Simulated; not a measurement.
Runs of the program on NaCl. The structure is cubic, space group Fm-3m (No. 225). The conventional cell has a = 5.588 Å, b = 5.588 Å, c = 5.588 Å, α = 90.00°, β = 90.00°, γ = 90.00°. Around Cl (site symmetry m-3m) lie 6 Na at 2.79 Å. Around Na (site symmetry m-3m) lie 6 Cl at 2.79 Å. The cell is a database's computed one.

```csv
task,level,potentials or basis,cell,k mesh,cutoff (eV),smearing,basis error allowed,gap on the mesh (eV),pressure (GPa)
single point,PBEsol,"all-electron LAPW, scalar-relativistic",as given,8 × 8 × 8,169,gaussian 0.02 eV,0.001 eV/atom,5.04,0.2
relaxation of cell and atoms,PBEsol,"all-electron LAPW, scalar-relativistic",relaxed,8 × 8 × 8,-,fermi-dirac 0.05 eV,0.001 eV/atom,5.01,0.0
single point,HSE06,all-electron PAW datasets made for the crystal,as given,6 × 6 × 6,200,fermi-dirac 0.05 eV,-,6.60,0.9
single point,PBE0,all-electron PAW datasets made for the crystal,as given,6 × 6 × 6,200,fermi-dirac 0.05 eV,-,(b),0.9
band structure,PBEsol,"all-electron LAPW, scalar-relativistic",as given,8 × 8 × 8,169,fermi-dirac 0.05 eV,0.001 eV/atom,5.04,0.2
band structure,r2SCAN,"all-electron LAPW, scalar-relativistic",as given,8 × 8 × 8,169,fermi-dirac 0.05 eV,0.001 eV/atom,6.01,0.3
band structure,revPBE,"all-electron LAPW, scalar-relativistic",as given,8 × 8 × 8,169,fermi-dirac 0.05 eV,0.001 eV/atom,(a),3.3
```

Alike in all rows: no spin polarisation.

Q: Fill in the values left out.

A: (a) 5.49; (b) 7.32.

A k mesh can miss the band edges.

The runs don't all hold the same shells in valence.

Runs at the PBE level aren't shown here.

Wall times with 2 atoms in the input: PBEsol single point, 2.8 s; PBEsol band structure, 4 s; revPBE band structure, 5 s; PBEsol cell relaxation, 6.3 s; r2SCAN band structure, 7.4 s; PBE0 single point, 49 s; HSE06 single point, 51 s. They ran on one thread of Arm Neoverse V1 or Arm Neoverse V2. Each time covers all that its run computed. The hosts were shared, so the times are rough. The program was a development build.
